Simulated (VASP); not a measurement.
Runs of VASP 6.6.1 on AgI. The structure is cubic, space group F-43m (No. 216). Conventional cell: a = 6.473 Å, b = 6.473 Å, c = 6.473 Å, α = 90.00°, β = 90.00°, γ = 90.00°. Around I (site symmetry -43m) lie 4 Ag at 2.80 Å. Around Ag (site symmetry -43m) lie 4 I at 2.80 Å. Measurements of this composition are mostly on another form, of space group No. 229.

| level | gap on the mesh (eV) | pressure (GPa) | relaxed volume (Å³/atom) |
| --- | --- | --- | --- |
| PBEsol | 1.20 | 0.0 | 33.49 |
| PBEsol+D4 | 1.20 | 0.0 | 32.57 |
| PBEsol+D3(BJ) | 1.20 | 0.1 | 32.09 |
| PBEsol+D3 | 1.20 | 0.1 | 32.09 |
| PBEsol+rVV10 | 1.17 | 0.1 | (a) |

Alike in all rows: task relaxation of cell and atoms; potentials or basis VASP PAW PBE potentials, release 64 (I, Ag); no spin polarisation; cell relaxed; k mesh 7 × 7 × 7; cutoff (eV) 600; smearing fermi-dirac 0.05 eV.

Task: Fill in the values left out.

Result: (a) 33.11.

Caveats: the PAW data sets were made with another functional, which shifts forces and pressure a little; spin-orbit coupling is left out, which moves the levels of the heavy elements.

A k mesh can miss the band edges, and the runs leave out spin-orbit coupling on Ag, I.

Cost: 5 timed runs behind this (inputs of 2 atoms) took 19 s to 2.2 min of wall time each (median 26 s), on one MPI rank of Intel Xeon 6975P-C (Granite Rapids). Of these: PBEsol cell relaxation, 19 s; PBEsol+D3 cell relaxation, 21 s; PBEsol+D3(BJ) cell relaxation, 26 s; PBEsol+D4 cell relaxation, 28 s. Each time covers all that its run computed. The hosts were shared, so the times are rough.
